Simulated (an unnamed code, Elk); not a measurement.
Core holes on I in CdI₂

```
Cd I
1.0
     4.24400    0.00000    0.00000
    -2.12200    3.67541    0.00000
     0.00000    0.00000    6.85900
Cd I
1 2
Cartesian
  0.0000 0.0000 0.0000
  0.0000 2.4503 1.7093
  2.1220 1.2251 5.1497
```

The cell is entry 1539851 of the Crystallography Open Database, unrelaxed.

All numbers are PBEsol results (scalar-relativistic) from Elk 11.2.3 (with local patches), with a Γ-centred 6×6×3 k mesh, Fermi–Dirac smearing of 0.027 eV, R·Kmax = 7, lmax = 8, sphere radii Cd 2.68, I 2.68 bohr, no spin polarisation. Methods: all-electron APW+lo with Dirac cores.

Spin–orbit coupling is left out of the bands (the Dirac cores keep it), which matters for the heavy atoms. The Elk basis is close to the shipped one, so empty levels can be off by a tenth of an eV or more.

Part or all of an electron is taken from a core state of atom 2 (I) and put into the lowest empty bands, so the cell stays neutral. The hole repeats at 4.2 Å and is shared by both spins, which makes its energy higher than that of a spin-polarised hole, most of all for deep s shells.

```tsv
hole	ground-state level below the valence top (eV)	ΔE per electron (eV)	level below the new Fermi level (eV)	valence charge drawn into the sphere (e)
0.50 in 2p3/2	4470.13	4507.48	4543.17	?
1.00 in 2p3/2	4470.13	4542.86	4614.14	0.902
1.00 in 2p1/2	4768.65	4846.81	4923.57	0.903
```

(1) What belongs in the row "0.50 in 2p3/2", column "valence charge drawn into the sphere (e)"?

(2) What spin–orbit splitting do the two whole holes give?

(3) What does the unnamed code give on PAW files with a hole dataset, in the same cell and mesh (cutoff 420 eV, files made under PBE, valence without spin)?

## Answers

(1) 0.460.

(2) 303.95 eV, against 298.52 eV between the ground-state levels.

(3) 3p 872.38 eV, 3d 619.98 eV, 2p 4640.23 eV. For p, d and f shells these are weighted means of the spin–orbit lines, which lie above the line of higher j. 

Wall-clock times with 3 atoms in the input: unnamed code (2 runs), 10 to 19 s each. They ran on one thread of Intel Xeon Platinum 8488C (Sapphire Rapids). Each time covers all that its run computed. The hosts were shared with other jobs. The unnamed code was a development build.
